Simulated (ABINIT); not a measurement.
# NbC (Niobocarbide) (Fm-3m) in ABINIT: convergence with cutoff

Aim: find how far cutoff must go before the results for NbC (Niobocarbide) settle, at PBE. This setting moves, with any that are tied to it; all else stays.

All numbers are computed with ABINIT 10.8.3 (patched build); they aren't measurements. Logs are shortened: lines on timing, memory, paths and dates and some standing lists are left out, and cuts for length are marked. The log counts tension as positive stress, the text compression.

### 1 Starting point

It takes space group Fm-3m (No. 225, cubic). Conventional cell: a = 4.469 Å, b = 4.469 Å, c = 4.469 Å, α = 90.00°, β = 90.00°, γ = 90.00°. Nb (site symmetry m-3m) is surrounded by 6 C at 2.23 Å. C (site symmetry m-3m) is surrounded by 6 Nb at 2.23 Å.

### 2 With cutoff 16.5 Ha

The input, run.abi:

```
# Pseudopotentials
pp_dirpath "./"
pseudos "Nb.upf, C.upf"

# Structure
acell 3.1601309158 3.1601309158 3.1601309158 Angstrom
rprim
     0.0000000000     0.7071067812     0.7071067812
     0.7071067812     0.0000000000     0.7071067812
     0.7071067812     0.7071067812     0.0000000000
ntypat 2
znucl 41 6
natom 2
typat 1 2
xred
     0.0000000000     0.0000000000     0.0000000000
     0.5000000000     0.5000000000     0.5000000000

# Plane-wave basis
ecut 16.5

# k points
kptopt 1
ngkpt 10 10 10
nshiftk 1
shiftk 0.0 0.0 0.0

# Exchange and correlation
ixc 11

# Bands and occupations
nband 13
occopt 6
tsmear 0.05 eV

# SCF cycle
nstep 100
tolvrs 1.0e-10

# Output
iomode 3
prtwf 0
prtden 0
prteig 0
prtebands 0
enunit 1
```

Potentials or basis: PseudoDojo NC SR PBE v0.4.1 standard.

Run with:

```sh
> abinit run.abi > log 2>&1
```

Wall time 11 s (1 thread of Arm Neoverse V1, shared host); peak memory 0.06 GiB.

It converged, with:

| Item | Value |
| --- | --- |
| Free energy | -1854.0675 eV |
| Band gap on the k mesh | none (metal or under the smearing width) |
| Valence electrons inside the program's atomic spheres | Nb 9.39; C 3.96 |

### 3 With cutoff 20.5 Ha

Edit run.abi of step 2 so:

```diff
@@ -19,3 +19,3 @@
 # Plane-wave basis
-ecut 16.5
+ecut 20.5
```

Potentials or basis: PseudoDojo NC SR PBE v0.4.1 standard.

Run with:

```sh
> abinit run.abi > log 2>&1
```

Run time: 16 s. Hardware: 1 thread of Arm Neoverse V1, shared host; peak memory 0.06 GiB.

Results (log left out):

```
Free energy                                           : -1857.5575 eV
Band gap on the k mesh                                : none (metal or under the smearing width)
Valence electrons inside the program's atomic spheres : Nb 9.36; C 4.01
```

### 4 With cutoff 24.5 Ha

Edit run.abi of step 3 so:

```diff
@@ -19,3 +19,3 @@
 # Plane-wave basis
-ecut 20.5
+ecut 24.5
```

Run with:

```sh
> abinit run.abi > log 2>&1
```

Run time: 21 s. Hardware: 1 thread of Arm Neoverse V1, shared host; peak memory 0.07 GiB.

It converged, with:

* Free energy: -1859.0632 eV
* Band gap on the k mesh: none (metal or under the smearing width)
* Valence electrons inside the program's atomic spheres: Nb 9.38; C 3.99

### 5 With cutoff 28.5 Ha

Edit run.abi of step 4 so:

```diff
@@ -19,3 +19,3 @@
 # Plane-wave basis
-ecut 24.5
+ecut 28.5
```

Run with:

```sh
> abinit run.abi > log 2>&1
```

Run time: 22 s. Hardware: 1 thread of Arm Neoverse V1, shared host; peak memory 0.07 GiB.

Results (log left out):

| Quantity | Value |
| --- | --- |
| Free energy | -1859.6562 eV |
| Band gap on the k mesh | none (metal or under the smearing width) |
| Valence electrons inside the program's atomic spheres | Nb 9.39; C 3.99 |

### 6 With cutoff 35 Ha

Edit run.abi of step 5 so:

```diff
@@ -19,3 +19,3 @@
 # Plane-wave basis
-ecut 28.5
+ecut 35.0
```

Potentials or basis: PseudoDojo NC SR PBE v0.4.1 standard.

Run with:

```sh
> abinit run.abi > log 2>&1
```

It took 27 s on 1 thread of Arm Neoverse V1, shared host; peak memory 0.07 GiB.

The run converged. Its results:

* Free energy: -1859.8834 eV
* Band gap on the k mesh: none (metal or under the smearing width)
* Valence electrons inside the program's atomic spheres: Nb 9.35; C 3.96

### 7 With cutoff 41 Ha

Edit run.abi of step 6 so:

```diff
@@ -19,3 +19,3 @@
 # Plane-wave basis
-ecut 35.0
+ecut 41.0
```

Run with:

```sh
> abinit run.abi > log 2>&1
```

It took 41 s on 1 thread of Arm Neoverse V1, shared host; peak memory 0.08 GiB.

Results (log left out):

```
Free energy                                           : -1859.9044 eV
Pressure                                              : 3.3 GPa
Band gap on the k mesh                                : none (metal or under the smearing width)
Valence electrons inside the program's atomic spheres : Nb 9.41; C 4.01
```

### 8 With cutoff 47 Ha

Edit run.abi of step 7 so:

```diff
@@ -19,3 +19,3 @@
 # Plane-wave basis
-ecut 41.0
+ecut 47.0
```

Run with:

```sh
> abinit run.abi > log 2>&1
```

Wall time 53 s (1 thread of Arm Neoverse V1, shared host); peak memory 0.09 GiB.

Results (log left out):

```
Free energy                                           : -1859.9052 eV
Pressure                                              : 3.4 GPa
Band gap on the k mesh                                : none (metal or under the smearing width)
Valence electrons inside the program's atomic spheres : Nb 9.40; C 4.00
```

### 9 With cutoff 55.5 Ha

Edit run.abi of step 8 so:

```diff
@@ -19,3 +19,3 @@
 # Plane-wave basis
-ecut 47.0
+ecut 55.5
```

Potentials or basis: PseudoDojo NC SR PBE v0.4.1 standard.

Run with:

```sh
> abinit run.abi > log 2>&1
```

Wall time 75 s (1 thread of Arm Neoverse V1, shared host); peak memory 0.1 GiB.

The run converged. Its results:

```yaml
Free_energy: -1859.9057 eV
Pressure: 3.4 GPa
Band_gap_on_the_k_mesh: none (metal or under the smearing width)
Valence_electrons_inside_the_program's_atomic_spheres: Nb 9.41; C 4.00
```

### 10 With cutoff 65.5 Ha

Edit run.abi of step 9 so:

```diff
@@ -19,3 +19,3 @@
 # Plane-wave basis
-ecut 55.5
+ecut 65.5
```

Potentials or basis: PseudoDojo NC SR PBE v0.4.1 standard.

Run with:

```sh
> abinit run.abi > log 2>&1
```

run.abo:

```text
.Version 10.8.3 of ABINIT
 Symmetries : space group Fm -3 m (#225); Bravais cF (face-center cubic)
================================================================================
 Values of the parameters that define the memory need of the present run
     intxc =       0    ionmov =       0      iscf =       7    lmnmax =       6
     lnmax =       6     mgfft =      45  mpssoang =       3    mqgrid =    3001
     natom =       2  nloc_mem =       1    nspden =       1   nspinor =       1
    nsppol =       1      nsym =      48    n1xccc =    2501    ntypat =       2
    occopt =       6   xclevel =       2
       mpw =        3841          nfft =       91125          nkpt =          47
================================================================================
================================================================================

--------------------------------------------------------------------------------
------------- Echo of variables that govern the present computation ------------
--------------------------------------------------------------------------------
 -outvars: echo values of preprocessed input variables --------
            acell      5.9717819529E+00  5.9717819529E+00  5.9717819529E+00 Bohr
              amu      9.29063800E+01  1.20110000E+01
             ecut      6.55000000E+01 Hartree
           enunit           1
              ixc          11
         kptrlatt       10    0    0      0   10    0      0    0   10
          kptrlen      5.97178195E+01
            natom           2
            nband          13
            ngfft          45      45      45
             nkpt          47
            nstep         100
             nsym          48
           ntypat           2
           occopt           6
           prtden           0
        prtebands           0
           prteig           0
            prtwf           0
            rprim      0.0000000000E+00  7.0710678120E-01  7.0710678120E-01
                       7.0710678120E-01  0.0000000000E+00  7.0710678120E-01
                       7.0710678120E-01  7.0710678120E-01  0.0000000000E+00
          spgroup         225
           tolvrs      1.00000000E-10
           tsmear      1.83746611E-03 Hartree
            typat      1  2
           xangst      0.0000000000E+00  0.0000000000E+00  0.0000000000E+00
                       2.2345500000E+00  2.2345500000E+00  2.2345500000E+00
            xcart      0.0000000000E+00  0.0000000000E+00  0.0000000000E+00
                       4.2226875147E+00  4.2226875147E+00  4.2226875147E+00
             xred      0.0000000000E+00  0.0000000000E+00  0.0000000000E+00
                       5.0000000000E-01  5.0000000000E-01  5.0000000000E-01
            znucl       41.00000    6.00000

================================================================================

 chkinp: Checking input parameters for consistency.

================================================================================
== DATASET  1 ==================================================================

--- !DatasetInfo
iteration_state: {dtset: 1, }
dimensions: {natom: 2, nkpt: 47, mband: 13, nsppol: 1, nspinor: 1, nspden: 1, mpw: 3841, }
cutoff_energies: {ecut:  65.5, pawecutdg:  -1.0, }
electrons: {nelect:   1.70000000E+01, charge:   0.00000000E+00, occopt:   6.00000000E+00, tsmear:   1.83746611E-03, }
meta: {optdriver: 0, ionmov: 0, optcell: 0, iscf: 7, paral_kgb: 0, }
...

 Exchange-correlation functional for the present dataset will be:
  GGA: Perdew-Burke-Ernzerhof functional - ixc=11
  J.P.Perdew, K.Burke, M.Ernzerhof, PRL 77, 3865 (1996)

 Real(R)+Recip(G) space primitive vectors, cartesian coordinates (Bohr,Bohr^-1):
 R(1)=  0.0000000  4.2226875  4.2226875  G(1)= -0.1184080  0.1184080  0.1184080
 R(2)=  4.2226875  0.0000000  4.2226875  G(2)=  0.1184080 -0.1184080  0.1184080
 R(3)=  4.2226875  4.2226875  0.0000000  G(3)=  0.1184080  0.1184080 -0.1184080
 Unit cell volume ucvol=  1.5059024E+02 bohr^3
 Angles (23,13,12)=  6.00000000E+01  6.00000000E+01  6.00000000E+01 degrees

 getcut: wavevector=  0.0000  0.0000  0.0000  ngfft=  45  45  45
         ecut(hartree)=     65.500   => boxcut(ratio)=   2.02238

--- Pseudopotential description ------------------------------------------------
- pspini: atom type   1  psp file is ./Nb.upf
12 -101130 2 -1 1680                          pspcod,pspxc,lmax,lloc,mmax
     nproj     2     2     2

- pspini: atom type   2  psp file is ./C.upf
12 -101130 1 -1 1248                          pspcod,pspxc,lmax,lloc,mmax
     nproj     2     2     0

   3.40315009E+02                                ecore*ucvol(ha*bohr**3)
--------------------------------------------------------------------------------

================================================================================

--- !BeginCycle
iteration_state: {dtset: 1, }
solver: {iscf: 7, nstep: 100, nline: 4, wfoptalg: 0, }
tolerances: {tolvrs: 1.00E-10, }
...

     iter   Etot(hartree)      deltaE(h)  residm     vres2
 ETOT  1  -68.006295827046    -6.801E+01 1.764E-01 3.510E+03
 ETOT  2  -67.711411487446     2.949E-01 5.185E-02 6.741E+03
 ETOT  3  -68.348574110726    -6.372E-01 1.473E-02 1.923E+01
 ETOT  4  -68.349685473761    -1.111E-03 8.337E-03 8.146E+00
 ETOT  5  -68.348510787817     1.175E-03 3.005E-03 1.665E+01
 ETOT  6  -68.350133936331    -1.623E-03 6.504E-03 1.392E+00
 ETOT  7  -68.350275387609    -1.415E-04 6.990E-04 3.892E-02
 ETOT  8  -68.350279170704    -3.783E-06 9.621E-04 2.450E-04
 ETOT  9  -68.350279196310    -2.561E-08 1.990E-04 2.418E-06
 ETOT 10  -68.350279196491    -1.809E-10 1.980E-04 3.039E-08
 ETOT 11  -68.350279196498    -7.674E-12 9.381E-05 6.565E-10
 ETOT 12  -68.350279196496     2.728E-12 5.659E-05 3.184E-12

 At SCF step   12       vres2   =  3.18E-12 < tolvrs=  1.00E-10 =>converged.

 Cartesian components of stress tensor (hartree/bohr^3)
  sigma(1 1)= -1.16370649E-04  sigma(3 2)=  0.00000000E+00
  sigma(2 2)= -1.16370649E-04  sigma(3 1)=  0.00000000E+00
  sigma(3 3)= -1.16370649E-04  sigma(2 1)=  0.00000000E+00

--- !ResultsGS
iteration_state: {dtset: 1, }
comment   : Summary of ground state results
lattice_vectors:
- [  0.0000000,   4.2226875,   4.2226875, ]
- [  4.2226875,   0.0000000,   4.2226875, ]
- [  4.2226875,   4.2226875,   0.0000000, ]
lattice_lengths: [   5.97178,    5.97178,    5.97178, ]
lattice_angles: [ 60.000,  60.000,  60.000, ] # degrees, (23, 13, 12)
lattice_volume:   1.5059024E+02
convergence: {deltae:  2.728E-12, res2:  3.184E-12, residm:  5.659E-05, diffor: null, }
etotal    :  -6.83502792E+01
entropy   :   0.00000000E+00
fermie    :   5.59157574E-01
cartesian_stress_tensor: # hartree/bohr^3
- [ -1.16370649E-04,   0.00000000E+00,   0.00000000E+00, ]
- [  0.00000000E+00,  -1.16370649E-04,   0.00000000E+00, ]
- [  0.00000000E+00,   0.00000000E+00,  -1.16370649E-04, ]
pressure_GPa:   3.4237E+00
xred      :
- [  0.0000E+00,   0.0000E+00,   0.0000E+00, Nb]
- [  5.0000E-01,   5.0000E-01,   5.0000E-01,  C]
cartesian_forces: # hartree/bohr
- [ -0.00000000E+00,  -0.00000000E+00,  -0.00000000E+00, ]
- [ -0.00000000E+00,  -0.00000000E+00,  -0.00000000E+00, ]
force_length_stats: {min:   0.00000000E+00, max:   0.00000000E+00, mean:   0.00000000E+00, }
...

 Integrated electronic density in atomic spheres:
 ------------------------------------------------
 Atom  Sphere_radius  Integrated_density
    1        2.00000          9.40864776
    2        2.00000          4.00112210
================================================================================

 ----iterations are completed or convergence reached----

 Mean square residual over all n,k,spin=   20.756E-08; max=  56.592E-06
 reduced coordinates (array xred) for    2 atoms
       0.000000000000      0.000000000000      0.000000000000
       0.500000000000      0.500000000000      0.500000000000
 rms dE/dt=  0.0000E+00; max dE/dt=  0.0000E+00; dE/dt below (all hartree)
    1       0.000000000000      0.000000000000      0.000000000000
    2       0.000000000000      0.000000000000      0.000000000000

 cartesian coordinates (angstrom) at end:
    1      0.00000000000000     0.00000000000000     0.00000000000000
    2      2.23455000004195     2.23455000004195     2.23455000004195

 cartesian forces (hartree/bohr) at end:
    1     -0.00000000000000    -0.00000000000000    -0.00000000000000
    2     -0.00000000000000    -0.00000000000000    -0.00000000000000
 frms,max,avg= 0.0000000E+00 0.0000000E+00   0.000E+00  0.000E+00  0.000E+00 h/b

 cartesian forces (eV/Angstrom) at end:
    1     -0.00000000000000    -0.00000000000000    -0.00000000000000
    2     -0.00000000000000    -0.00000000000000    -0.00000000000000
 frms,max,avg= 0.0000000E+00 0.0000000E+00   0.000E+00  0.000E+00  0.000E+00 e/A
 length scales=  5.971781952876  5.971781952876  5.971781952876 bohr
              =  3.160130915800  3.160130915800  3.160130915800 angstroms
 Fermi (or HOMO) energy (eV) =  15.21545   Average Vxc (eV)= -13.42595
 Eigenvalues (   eV  ) for nkpt=  47  k points:
 kpt#   1, nband= 13, wtk=  0.00100, kpt=  0.0000  0.0000  0.0000 (reduced coord)
 -40.38330  -16.10819  -16.10819  -16.10819    1.92339   14.05376   14.05376   14.05376
  15.14717   15.14717   15.14717   15.72306   15.72306
 prteigrs : prtvol=0 or 1, do not print more k-points.

--- !EnergyTerms
iteration_state     : {dtset: 1, }
comment             : Components of total free energy in Hartree
kinetic             :  2.21369123182351E+01
hartree             :  7.35165744505755E+00
xc                  : -1.52215525512470E+01
Ewald energy        : -5.69265248956898E+01
psp_core            :  2.25987425792507E+00
local_psp           : -3.55535682424774E+01
non_local_psp       :  7.60292856313614E+00
internal            : -6.83502731050603E+01
'-kT*entropy'       : -6.09143533640104E-06
total_energy        : -6.83502791964956E+01
total_energy_eV     : -1.85990584723648E+03
band_energy         : -3.35971043540006E+00
...

 Cartesian components of stress tensor (hartree/bohr^3)
  sigma(1 1)= -1.16370649E-04  sigma(3 2)=  0.00000000E+00
  sigma(2 2)= -1.16370649E-04  sigma(3 1)=  0.00000000E+00
  sigma(3 3)= -1.16370649E-04  sigma(2 1)=  0.00000000E+00

-Cartesian components of stress tensor (GPa)         [Pressure=  3.4237E+00 GPa]
- sigma(1 1)= -3.42374269E+00  sigma(3 2)=  0.00000000E+00
- sigma(2 2)= -3.42374269E+00  sigma(3 1)=  0.00000000E+00
- sigma(3 3)= -3.42374269E+00  sigma(2 1)=  0.00000000E+00

== END DATASET(S) ==============================================================
================================================================================

 -outvars: echo values of variables after computation  --------
            acell      5.9717819529E+00  5.9717819529E+00  5.9717819529E+00 Bohr
           etotal     -6.8350279196E+01
            fcart     -0.0000000000E+00 -0.0000000000E+00 -0.0000000000E+00
                      -0.0000000000E+00 -0.0000000000E+00 -0.0000000000E+00
            rprim      0.0000000000E+00  7.0710678120E-01  7.0710678120E-01
                       7.0710678120E-01  0.0000000000E+00  7.0710678120E-01
                       7.0710678120E-01  7.0710678120E-01  0.0000000000E+00
           strten     -1.1637064863E-04 -1.1637064863E-04 -1.1637064863E-04
                       0.0000000000E+00  0.0000000000E+00  0.0000000000E+00
           xangst      0.0000000000E+00  0.0000000000E+00  0.0000000000E+00
                       2.2345500000E+00  2.2345500000E+00  2.2345500000E+00
             xred      0.0000000000E+00  0.0000000000E+00  0.0000000000E+00
                       5.0000000000E-01  5.0000000000E-01  5.0000000000E-01
 Calculation completed.
```

Wall time 83 s (1 thread of Arm Neoverse V1, shared host); peak memory 0.11 GiB.

Results:

```
Free energy                                           : -1859.9058 eV
Pressure                                              : 3.4 GPa
Band gap on the k mesh                                : none (metal or under the smearing width)
Valence electrons inside the program's atomic spheres : Nb 9.41; C 4.00
```

### 11 The series at a glance

| cutoff | energy less the tightest run (meV/atom) | SCF cycles | CPU time (s) | peak memory (GiB) |
| --- | --- | --- | --- | --- |
| 16.5 Ha | 2919.20 | 11 | 11 | 0.06 |
| 20.5 Ha | 1174.19 | 11 | 16 | 0.06 |
| 24.5 Ha | 421.34 | 11 | 21 | 0.07 |
| 28.5 Ha | 124.80 | 11 | 22 | 0.07 |
| 35 Ha | 11.24 | 11 | 27 | 0.07 |
| 41 Ha | 0.70 | 12 | 41 | 0.08 |
| 47 Ha | 0.31 | 12 | 53 | 0.09 |
| 55.5 Ha | 0.07 | 12 | 75 | 0.1 |
| 65.5 Ha | 0.00 | 12 | 83 | 0.11 |

Against the tightest run, the energy stays within 1 meV/atom from 41 Ha on. The tightest run that finished is the yardstick and may itself not be fully converged.
